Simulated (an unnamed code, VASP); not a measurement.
HfS2: VASP beside the unnamed code

INCAR

```
PREC = Accurate
ENCUT = 520
EDIFF = 1E-7
ISMEAR = 0
SIGMA = 0.024
LREAL = F
LASPH = T
NELM = 80
ALGO = Normal
ISIF = 2
LWAVE = F
LCHARG = F
GGA = PE
NBANDS = 18
```

File KPOINTS:

```
regular mesh
0
Gamma
  8 8 5
```

The input POSCAR:

```
HfS2
1.0
    3.6396641800      0.0000000000      0.0000000000
   -1.8198320900      3.1520416411      0.0000000000
    0.0000000000      0.0000000000      6.0555624700
Hf S
1 2
Direct
    0.0000000000      0.0000000000      0.0000000000
    0.3333333333      0.6666666667      0.2360479500
    0.6666666667      0.3333333333      0.7639520500
```

The input input.yaml:

```yaml
crystal:
  lattice:
    - [3.63966418, 0.0, 0.0]
    - [-1.81983209, 3.1520416411, 0.0]
    - [0.0, 0.0, 6.05556247]
  atoms:
    - { symbol: Hf, position: [0.0, 0.0, 0.0] }
    - { symbol: S, position: [0.3333333333, 0.6666666667, 0.23604795] }
    - { symbol: S, position: [0.6666666667, 0.3333333333, 0.76395205] }
hamiltonian:
  xc: pbe
  pseudopotentials: { kind: paw }
kpoints:
  mp_grid: { grid: [8, 8, 5] }
scf:
  occupations: { method: gaussian, width: 0.024 }
output:
  forces: true
  stress: true
  eigenvalues: true
```

The cell is a database's computed one.

Alike in both runs: task single point; functional PBE; k mesh 8 × 8 × 5; occupations gaussian, width 0.024 eV; no spin polarisation.

|  | VASP | unnamed code |
| --- | --- | --- |
| version | VASP 6.6.1 | unnamed code |
| potentials or method | VASP PAW PBE potentials, release 64 (Hf_pv, S) | unnamed-code PAW |
| plane-wave cutoff (eV) | 520 | 420 |
| valence electrons in the cell | 22 | 38 |

The unnamed code gave:

* gap on the k mesh at the Fermi level (eV): 1.20
* least direct gap on the mesh (eV): 1.92
* pressure (GPa): 1.9
* largest component of the traceless stress (GPa): 0.56
* rms of the force components (eV/Å): 0.102

Problem. Which values does VASP return?

Solution. gap on the k mesh at the Fermi level (eV): 1.22; least direct gap on the mesh (eV): 1.93; pressure (GPa): 1.3; largest component of the traceless stress (GPa): 0.65; rms of the force components (eV/Å): 0.070.

Atom by atom the forces differ by 0.031 eV/Å (rms over components). The functional is the same, so the differences come from potentials, cutoffs and numerics. The two sets of potentials don't hold the same shells in valence.

Caveats: spin-orbit coupling is left out, which moves the levels of the heavy elements; this functional lacks dispersion, which binds the layers, so the pressure and a relaxed spacing across them are unreliable; an odd mesh through Γ misses points on the zone boundary, where band edges often lie (VASP); odd divisions of the mesh miss points on the zone boundary, where band edges often lie, so the gap on the mesh can be too wide (unnamed code).

Run times:

- unnamed code: 2.6 s of wall time on 2 threads of an Intel Xeon at 2.7 GHz, started by `dft run input.yaml --threads 2 --pin off --max-ram 5632MiB --backend cpu --events-out ev --progress --plain --runs-dir out`.

Each run was timed once on a shared host, so it is rough. A time includes anything else that the run computed. The unnamed code was a development build. These times show the scale of the cost.
